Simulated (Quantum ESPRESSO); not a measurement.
Runs of Quantum ESPRESSO 7.5 on MnBr2. Symmetry: P-3m1, No. 164, trigonal system. Conventional cell: a = 3.820 Å, b = 3.820 Å, c = 6.190 Å, α = 90.00°, β = 90.00°, γ = 120.00°. Br (site symmetry 3m) is surrounded by 3 Mn at 2.69 Å. Mn (site symmetry -3m) is surrounded by 6 Br at 2.69 Å. 

| level | potentials or basis | form of the LDA correlation | pressure (GPa) | moment (μB) | largest force (eV/Å) |
| --- | --- | --- | --- | --- | --- |
| PBEsol | GBRV 1.5 PBEsol | - | (c) | 5.00 | (b) |
| BLYP | GBRV 1.5 PBE | - | 3.9 | 5.00 | 0.03 |
| LDA | GBRV 1.5 LDA | PZ81 | -3.5 | 5.00 | 0.54 |
| WC | GBRV 1.5 PBE | - | (a) | 5.00 | 0.37 |

Alike in all rows: task dielectric tensor; spin collinear, ferromagnetic start; cell as given; k mesh 4 × 4 × 2, shifted; cutoff (eV) 612; smearing fermi-dirac 0.05 eV; the mesh is coarse, so values aren't converged.

**Question.** Fill in the values left out.

**Answer.** (a) -1.1; (b) 0.39; (c) -1.3.

Caveats: all runs use coarse meshes; the cell's inner coordinates are idealised or old, which leaves forces on the atoms; this functional lacks dispersion, which binds the layers, so the pressure and a relaxed spacing across them are unreliable (some runs); the potentials were made for another functional, which shifts forces and pressure (some runs); the cell is more than 3 GPa from zero pressure, which shifts response properties (some runs).

Timing: 4 timed runs behind this (inputs of 3 atoms) took 5.6 to 7.6 min of wall time each, on one thread of Intel Xeon at 2.5 GHz (Skylake/Cascade Lake). The hosts were shared with other jobs.
